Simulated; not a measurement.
**NaTaO3: the band gap up the ladder of functionals**

One table from this session's results is given with a row withheld; the runs are named, their logs left out.

The runs shown are made with an electronic-structure code. PAW datasets, plane waves. Calculated at 0 K for a non-magnetic cell.

### Starting point

The cell was relaxed beforehand with r2SCAN.

It is orthorhombic, Pnma (No. 62); a = 5.521 Å, b = 7.772 Å, c = 5.455 Å in the conventional setting, 11.70 Å³ an atom. Na has 8 O at 2.39–2.72 Å; Ta has 6 O at 1.98 Å; O has 2 Ta at 1.98 Å and 3 Na at 2.41–2.72 Å; O has 2 Ta at 1.98 Å and 2 Na at 2.39–2.57 Å.

As a file:

```cif
data_structure
_symmetry_space_group_name_H-M 'P 1'
_symmetry_Int_Tables_number 1
_cell_length_a 5.5213
_cell_length_b 7.7717
_cell_length_c 5.4554
_cell_angle_alpha 90.000
_cell_angle_beta 90.000
_cell_angle_gamma 90.000
_cell_volume 234.09
loop_
_atom_site_label
_atom_site_type_symbol
_atom_site_fract_x
_atom_site_fract_y
_atom_site_fract_z
_atom_site_occupancy
Na1 Na 0.97428 0.75000 0.99550 1
Na2 Na 0.02572 0.25000 0.00450 1
Na3 Na 0.47428 0.75000 0.50450 1
Na4 Na 0.52572 0.25000 0.49550 1
Ta1 Ta 0.00000 0.50000 0.50000 1
Ta2 Ta 0.00000 0.00000 0.50000 1
Ta3 Ta 0.50000 0.50000 0.00000 1
Ta4 Ta 0.50000 0.00000 0.00000 1
O1 O 0.78726 0.46473 0.21179 1
O2 O 0.21274 0.96473 0.78821 1
O3 O 0.28726 0.46473 0.28821 1
O4 O 0.71274 0.96473 0.71179 1
O5 O 0.78726 0.03527 0.21179 1
O6 O 0.21274 0.53527 0.78821 1
O7 O 0.28726 0.03527 0.28821 1
O8 O 0.71274 0.53527 0.71179 1
O9 O 0.51382 0.75000 0.06889 1
O10 O 0.48618 0.25000 0.93111 1
O11 O 0.01382 0.75000 0.43111 1
O12 O 0.98618 0.25000 0.56889 1
```

The first run:

Input file input.yaml:

```yaml
crystal:
  lattice:
    - [5.5212991774, 0.0, 0.0]
    - [0.0, 7.7717078016, 0.0]
    - [0.0, 0.0, 5.4553719009]
  atoms:
    - { symbol: Na, position: [0.9742826591, 0.75, 0.9955001081] }
    - { symbol: Na, position: [0.0257173409, 0.25, 0.0044998919] }
    - { symbol: Na, position: [0.4742826591, 0.75, 0.5044998919] }
    - { symbol: Na, position: [0.5257173409, 0.25, 0.4955001081] }
    - { symbol: Ta, position: [0.0, 0.5, 0.5] }
    - { symbol: Ta, position: [0.0, 0.0, 0.5] }
    - { symbol: Ta, position: [0.5, 0.5, 0.0] }
    - { symbol: Ta, position: [0.5, 0.0, 0.0] }
    - { symbol: O, position: [0.7872559147, 0.4647265499, 0.2117868763] }
    - { symbol: O, position: [0.2127440853, 0.9647265499, 0.7882131237] }
    - { symbol: O, position: [0.2872559147, 0.4647265499, 0.2882131237] }
    - { symbol: O, position: [0.7127440853, 0.9647265499, 0.7117868763] }
    - { symbol: O, position: [0.7872559147, 0.0352734501, 0.2117868763] }
    - { symbol: O, position: [0.2127440853, 0.5352734501, 0.7882131237] }
    - { symbol: O, position: [0.2872559147, 0.0352734501, 0.2882131237] }
    - { symbol: O, position: [0.7127440853, 0.5352734501, 0.7117868763] }
    - { symbol: O, position: [0.5138162634, 0.75, 0.0688920026] }
    - { symbol: O, position: [0.4861837366, 0.25, 0.9311079974] }
    - { symbol: O, position: [0.0138162634, 0.75, 0.4311079974] }
    - { symbol: O, position: [0.9861837366, 0.25, 0.5688920026] }
kpoints:
  mp_grid: { grid: [6, 4, 6] }
  band_path:
    path:
      - [[0.0, 0.0, 0.0], [0.5, -1.961712408836e-33, 9.624082739722e-36], [0.5, 0.5, 3.910278994022e-35], [-2.205830307075e-50, 0.5, 2.94787072005e-35], [0.0, 0.0, 0.0], [-1.6604377276e-51, 1.327150871456e-51, 0.5], [0.5, -1.961712408836e-33, 0.5], [0.5, 0.5, 0.5], [-1.186964689559e-50, 0.5, 0.5], [-1.6604377276e-51, 1.327150871456e-51, 0.5]]
      - [[0.5, -1.961712408836e-33, 9.624082739722e-36], [0.5, -1.961712408836e-33, 0.5]]
      - [[-2.205830307075e-50, 0.5, 2.94787072005e-35], [-1.186964689559e-50, 0.5, 0.5]]
      - [[0.5, 0.5, 3.910278994022e-35], [0.5, 0.5, 0.5]]
    npoints: 10
hamiltonian:
  xc: pbe
scf:
  occupations: { method: fermi_dirac, width: 0.02 }
  n_extra_bands: 9
output:
  forces: true
  stress: true
  eigenvalues: true
```

Among the steps run: PBE bands along the symmetry lines; r2SCAN at the same geometry; Single point with HSE06; PBE+SOC at the same geometry; PBE0 at the same geometry.

One of the session's tables, all rows but one given; the rest of the session is left out.

| level | gap (eV) |
| --- | --- |
| PBE | 2.81 |
| r2SCAN | ? |
| HSE06 | 4.20 |
| PBE+SOC | 2.70 |
| PBE0 | 4.96 |

Q: Estimate the row for r2SCAN from the others.

**Answer.** gap (eV): 3.23. In the column «gap (eV)» it lies between PBE (2.81) and HSE06 (4.20).

Meshes: PBE 6×4×6, r2SCAN 6×4×6, HSE06 4×2×4, PBE+SOC 6×4×6, PBE0 4×2×4

What this shows: PBE+SOC gives the least gap, 2.70 eV, and PBE0 the largest, 4.96 eV. Against HSE06, PBE is short by 1.39 eV, at 67 % of it, and r2SCAN 77 %. PBE0 lies 0.76 eV above HSE06, which differs from it by screening the long-range exchange.

To keep in mind: Warnings in the runs' records: stress scf threshold loose, stress exchange threshold loose.

Timing: 5 timed runs behind this (inputs of 20 atoms) needed 39 s to 4.4 min of wall time each (median 67 s), on one NVIDIA H100 GPU, with 2 threads of AMD EPYC 7R13 (Zen 3). For example: PBE band structure, 39 s; r2SCAN single point, 67 s; PBE0 single point, 2.8 min; HSE06 single point, 4.4 min. Each time covers all that its run computed. The hosts were shared, so the times are rough. The program was a development build.
